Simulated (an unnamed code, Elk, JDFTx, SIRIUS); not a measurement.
# 8 crystals, 4 set-ups of PBE: the bulk modulus

The same calculation (PBE, Γ-centred k mesh with a spacing near 0.25 Å⁻¹, Fermi-Dirac smearing of 0.05 eV, no spin-orbit coupling) was run on each cell with:

- A: JDFTx, PseudoDojo-SR-PBE-0.5-standard, cutoffs 898 to 1143 eV
- B: Elk, APW+lo, large basis, all-electron
- C: SIRIUS, PseudoDojo 0.4.1 PBE standard (scalar relativistic), cutoffs 915 to 1152 eV
- D: unnamed-code LAPW, all-electron LAPW, scalar-relativistic

Moduli come from Birch-Murnaghan fits over scaled cells with fixed shape and fractions, which off cubic symmetry can lie above the relaxed values. Not every cell is the stable form of its formula. Spin polarisation and spin-orbit coupling are off unless named.

| crystal | A (GPa) | B (GPa) | C (GPa) | D (GPa) |
| --- | --- | --- | --- | --- |
| MgS (Fm-3m) | 73.89 | 73.93 | 73.84 | 73.91 |
| Zr (P6_3/mmc, 2 atoms) | 94.45 | 94.45 | 94.48 | 94.42 |
| CaO (Fm-3m) | 105.49 | 105.23 | 105.48 | 105.28 |
| BP (F-43m) | 161.22 | 161.96 | 161.21 | 161.90 |
| HfO2 (Fm-3m) | 247.32 | 245.34 | 247.76 | 246.06 |
| Pt (Fm-3m) | 249.27 | 247.77 | 249.34 | 248.53 |
| TiB2 (P6/mmm, 3 atoms) | 254.70 | 254.92 | 254.70 | 254.89 |
| W (Im-3m) | 301.18 | 298.77 | 301.30 | 299.29 |

Against the mean of the all-electron results, the mean absolute deviation is A 0.33, C 0.37 %. The largest single deviation is +0.84 %, for HfO2 in C. The figures use the values as printed. The all-electron reference has errors of its own basis, so a deviation may be partly its. Meshes of this size aren't converged for metals, which the comparison doesn't need. The functional is the same throughout, so these differences measure potentials, basis sets and numerical settings.

Wall time of the runs, where recorded: PBE equation of state in the unnamed code (8 runs), 36 to 79 s each on 1 to 2 threads. They ran on various AMD EPYC, Arm Neoverse and Intel Xeon processors. The times give a sense of scale. The hosts were shared with other jobs. The unnamed code was a development build.
